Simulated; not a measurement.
**AgBr with a Br vacancy: gradients before and after relaxing the atoms**

Start: a supercell of AgBr (rock salt type, Fm-3m) built from an entry of the Crystallography Open Database (COD) (the entry's cell lengths or inner coordinates differ somewhat from later room-temperature determinations), with all atoms left at the host's positions.

Space group Fm-3m (No. 225); a = 17.2209 Å.

| site | Wyckoff | site symmetry | x | y | z |
| --- | --- | --- | --- | --- | --- |
| Ag1 | 32f | .3m | 0.3333 | 0.8333 | 0.8333 |
| Ag2 | 24e | 4m.m | 0.5000 | 0.0000 | 0.8333 |
| Ag6 | 48h | m.m2 | 0.8333 | 0.1667 | 0.0000 |
| Ag27 | 4a | m-3m | 0.0000 | 0.5000 | 0.5000 |
| Br28 | 48i | m.m2 | 0.6667 | 0.1667 | 0.0000 |
| Br31 | 32f | .3m | 0.8333 | 0.1667 | 0.1667 |
| Br41 | 24e | 4m.m | 0.0000 | 0.5000 | 0.3333 |

One atom of each set is listed; the run and its k-mesh use a cell of 53 atoms with edges of 12.18, 12.18, 12.18 Å.

Method: Kohn–Sham DFT, PBE, plane waves and PAW, scalar-relativistic, 420 eV cutoff, Γ-centred 2×2×2 k-points, Fermi–Dirac smearing 0.01 eV, cell charge +1.

The largest force at the start is 0.32 eV/Å. Relaxing the ions at fixed cell moves them by 0.083 Å at most (atom 28, Br) and 0.042 Å rms.

```csv
site,moved (Å),first shell before,first shell after,V_zz before (10²¹ V/m²),η before
Ag1,0.020,6 Br at 2.87 Å,6 Br at 2.87–2.88 Å,0.022,0.00
Ag2,0.029,5 Br at 2.87 Å,5 Br at 2.81–2.86 Å,4.88,0.00
Ag6,0.002,6 Br at 2.87 Å,6 Br at 2.86–2.93 Å,-0.53,0.66
Br28,0.083,6 Ag at 2.87 Å,6 Ag at 2.81–2.93 Å,5.27,0.15
Br31,0.014,6 Ag at 2.87 Å,6 Ag at 2.86–2.87 Å,-0.50,0.00
Br41,0.018,6 Ag at 2.87 Å,6 Ag at 2.85–2.87 Å,-0.50,0.00
```

(1) What are V_zz and η after the relaxation?

## Answers

(1) 

```
site  V_zz after  η after  change of V_zz
 Ag1       -0.21     0.00           -0.23
 Ag2        5.64     0.00           +0.76
 Ag6       -0.85     0.56           -0.32
Br28        4.62     0.34           -0.65
Br31       -0.70     0.00           -0.20
Br41       -1.05     0.00           -0.55
```

The largest change of V_zz is on Ag2, from 4.88 to 5.64. In per cent, |V_zz| changes by +16 to +62 on Ag, -12 to +109 on Br (all sites that start above 0.5). Where |V_zz| stays above 0.1, η moves most on Br28, from 0.15 to 0.34. V_zz changes sign on Ag1 (same axis). Sites without a gradient aren't listed.

The defect repeats with the cell of 53 atoms, so it feels its images: sites between two images don't show the values beside a lone defect, and zeros or small values of η there can come from the images' arrangement. A uniform background compensates the cell's charge. Without spin–orbit coupling (the program notes it for Ag) the gradients can shift by some per cent, and by up to a factor of two, as the program warns.
Before: With a gap of 0.4 eV on this mesh, small gradients can still move by 0.1 × 10²¹ V/m² or more as the k-mesh gets denser. The neighbours have not yet relaxed around the defect (largest force 0.32 eV/Å), so a real crystal will differ.
After: With a gap of 0.5 eV on this mesh, small gradients can still move by 0.1 × 10²¹ V/m² or more as the k-mesh gets denser.

Run times: of two timed runs behind this (inputs of 53 atoms), the shorter took 29 s of wall time and the longer 63 s, on 4 threads of Intel Xeon 6975P-C (Granite Rapids). Launch command: `dft run input.yaml --threads 4 --pin off --max-ram 8192MiB --backend cpu --events-out ev --progress --plain --runs-dir out`. The machines were shared, and the program was a development build.
